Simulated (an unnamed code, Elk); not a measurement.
# AgI by two all-electron programs

```xyz
4
Lattice="4.5800 0.0000 0.0000 0.0000 4.5800 0.0000 0.0000 0.0000 6.0000" Properties=species:S:1:pos:R:3 pbc="T T T"
Ag    0.0000    0.0000    0.0000
Ag    2.2900    2.2900    0.0000
I     2.2900    0.0000    1.8000
I     0.0000    2.2900    4.2000
```

Atoms are numbered in the order listed.

The cell is COD entry 1509387, as deposited and not checked against the literature; nothing was relaxed.

No spin–orbit coupling, which matters for the heavy atoms here.

Methods: DFT, PBE, all-electron LAPW, scalar-relativistic (unnamed code); DFT, PBE, all-electron APW+lo, Dirac cores, scalar-relativistic bands (Elk 11.2.3 with local patches).

For LAPW: a Γ-centred 5×5×4 k mesh, Fermi–Dirac smearing of 0.01 eV, basis error target 1 meV/atom, no spin polarisation. Elk uses a Γ-centred 5×5×4 k mesh, Fermi–Dirac smearing of 0.0136 eV, R·Kmax = 8 on the mean sphere radius, lmax = 10.

Levels are in eV from the valence-band top of each run, named by the unnamed code's filling and matched by band index.

```json
{"quantity": "band gap (eV)", "unnamed code": "1.306", "Elk": "1.290", "difference": "-0.016"}
{"quantity": "third level below zero at A (0.500, 0.500, 0.500)", "unnamed code": "-2.293", "Elk": "-2.299", "difference": "-0.006"}
{"quantity": "highest filled level at A (0.500, 0.500, 0.500)", "unnamed code": "-1.619", "Elk": "-1.621", "difference": "-0.002"}
{"quantity": "lowest empty level at A (0.500, 0.500, 0.500)", "unnamed code": "4.548", "Elk": "4.532", "difference": "-0.016"}
{"quantity": "third empty level at A (0.500, 0.500, 0.500)", "unnamed code": "5.128", "Elk": "5.119", "difference": "-0.009"}
{"quantity": "third level below zero at M (0.500, 0.500, 0.000)", "unnamed code": "-1.810", "Elk": "-1.817", "difference": "-0.007"}
{"quantity": "highest filled level at M (0.500, 0.500, 0.000)", "unnamed code": "-1.587", "Elk": "-1.591", "difference": "-0.004"}
{"quantity": "lowest empty level at M (0.500, 0.500, 0.000)", "unnamed code": "3.275", "Elk": "3.260", "difference": "-0.015"}
{"quantity": "third empty level at M (0.500, 0.500, 0.000)", "unnamed code": "3.319", "Elk": "3.317", "difference": "-0.002"}
{"quantity": "third level below zero at Γ (0.000, 0.000, 0.000)", "unnamed code": "-0.745", "Elk": "-0.745", "difference": "0.000"}
{"quantity": "lowest empty level at Γ (0.000, 0.000, 0.000)", "unnamed code": "1.306", "Elk": "1.290", "difference": "-0.016"}
{"quantity": "third empty level at Γ (0.000, 0.000, 0.000)", "unnamed code": "4.123", "Elk": "4.122", "difference": "-0.001"}
```

(1) How closely do the listed levels (all under 8 eV) agree, and where least?

Answers

(1) On average within 7 meV; the largest difference is 16 meV, for the lowest empty level at Γ (0.000, 0.000, 0.000). Mesh, smearing or basis can differ between the runs, so the differences give a measure of numerical error and don't rank the programs.

Wall-clock times with 4 atoms in the input: unnamed code, 39 s on one thread of Intel Xeon 6975P-C (Granite Rapids). Time covers all that its run computed. Some hosts were shared, so the times are rough. The unnamed code was a development build.
